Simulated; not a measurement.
# What is wrong with this input? (Hf2Si)

The input below was meant for crystalline Hf2Si, with r2SCAN, plane waves and PAW.

```yaml
crystal:
  lattice:
    - [-3.275352224, 3.275352224, 2.582823393]
    - [3.275352224, -3.275352224, 2.582823393]
    - [3.275352224, 3.275352224, -2.582823393]
  atoms:
    - { symbol: Hf, position: [0.84351362, 0.65648638, 0.5] }
    - { symbol: Hf, position: [0.34351362, 0.84351362, 0.18702724] }
    - { symbol: Hf, position: [0.15648638, 0.34351362, 0.5] }
    - { symbol: Hf, position: [0.65648638, 0.15648638, 0.81297276] }
    - { symbol: Si, position: [0.75, 0.75, 0.0] }
    - { symbol: Si, position: [0.25, 0.25, 0.0] }
basis:
  ecutwfc: 500
kpoints:
  mp_grid: { grid: [10, 10, 10] }
hamiltonian:
  xc: r2scan
scf:
  occupations: { method: fixed }
output:
  forces: true
  stress: true
  eigenvalues: true
```

Command:

```bash
dft run input.yaml --threads 1 --pin off --max-ram 2560MiB --backend cpu --events-out ev --progress --plain --runs-dir out
```

The program printed (HF is the Harris–Foulkes energy, dr2 the density residual in eV):

```text
Pseudopotential: Hf, paw, valence charge 26, recommended cutoff 500 eV (meta_gga)
Pseudopotential: Si, paw, valence charge 4, recommended cutoff 500 eV (meta_gga)
Crystal: 6 atoms, lattice volume = 110.833 Å³
Basis set: ecut = 500 eV, 2829 PW (Γ), exchange–correlation on 160×160×160 points (64 copies of the dense FFT grid, shifted against one another)
Bands: 68, of which v1, the nominal top of the filled ones, is band 56 counted from 1 (55 counted from 0)
Symmetry: 16 space group operations
Space group: I4/mcm (ITA 140), of the structure as read, at distance tolerance 4.8e-5 Å
k-points: 102 of 1000
PAW frozen core: Hf, regenerated for the run's functional (the file was generated under x = pbe(κ = 0.804, μ = 0.2195), c = pbe(β = 0.0667))
PAW frozen core: Si, regenerated for the run's functional (the file was generated under x = pbe(κ = 0.804, μ = 0.2195), c = pbe(β = 0.0667))
Initial density: superposition of atomic densities, corrected by the library's trained network
SCF iter   1: HF=-64215.017395 eV  Δρ=8.51e-3  dr2=4.72e-2  dr2_τ=1.07e-1
SCF iter   2: HF=-64215.075152 eV  Δρ=3.82e-3  dr2=1.69e-2  dr2_τ=3.36e-3
SCF iter   3: HF=-64215.072324 eV  Δρ=2.91e-3  dr2=7.19e-3  dr2_τ=4.39e-4
SCF iter   4: HF=-64215.074192 eV  Δρ=2.66e-4  dr2=7.77e-5  dr2_τ=2.88e-5
SCF iter   5: HF=-64215.074212 eV  Δρ=8.81e-5  dr2=8.14e-6  dr2_τ=6.82e-7
SCF iter   6: HF=-64215.074216 eV  Δρ=1.72e-5  dr2=2.17e-7  dr2_τ=2.57e-8
SCF iter   7: F=-64215.074216 eV  HF=-64215.074216 eV  Δρ=3.80e-6  dr2=1.37e-8  dr2_τ=6.38e-10
WARN: a fill by count may have filled part of one level: at k-index 97 the highest filled band, 18.937494 eV, and the lowest empty band, 18.937494 eV, stand 1.776e-14 eV apart, within the solve's uncertainty, 3.162e-4 eV. If they are one level, whatever splits it, however little, can move the result …
SCF 1 converged in 7 iterations: F = -64215.074216 eV  dr2 = 1.37e-8
SCF converged after 7 iterations
Free energy (F): -64215.074216 eV
E sigma→0 (E₀):  -64215.074216 eV
Fermi energy:    18.937494 eV
--- Forces (eV/Å), atoms counted from 1 ---
  atom   1  Hf    -0.02178933     0.02178933     0.00000000
  atom   2  Hf     0.02178933     0.02178933    -0.00000000
  atom   3  Hf     0.02178933    -0.02178933     0.00000000
  atom   4  Hf    -0.02178933    -0.02178933     0.00000000
  atom   5  Si    -0.00000000     0.00000000     0.00000000
  atom   6  Si    -0.00000000     0.00000000     0.00000000
--- Stress (GPa, compression-positive) ---
        0.922387       0.000000       0.000000
        0.000000       0.922387       0.000000
       -0.000000       0.000000      -0.541161
  P = ⅓ Tr σ = 0.4345 GPa (4.345 kbar)
```

Task: The run converged, but its numbers aren't those of the intended crystal and state. Why?

Result: The fault is fixed occupations on a metal. Bands cross the Fermi level, so no fixed count of filled bands holds at every k-point. The cure is a smearing.

Mended input, as a difference:

```diff
 scf:
-  occupations: { method: fixed }
+  occupations: { method: gaussian, width: 0.1 }
```

With the mended input the run converges and gives a pressure of 0.45 GPa, no gap. The faulty run's energy lay 7.80 meV per atom higher. The faulty run also carried warnings: band overlap at count; metallic iterate.

Time of the mended run: 95 s on 1 thread of Oxide Virtual Turin-like Processor (Zen 5), on a shared host, peak memory 1.1 GiB.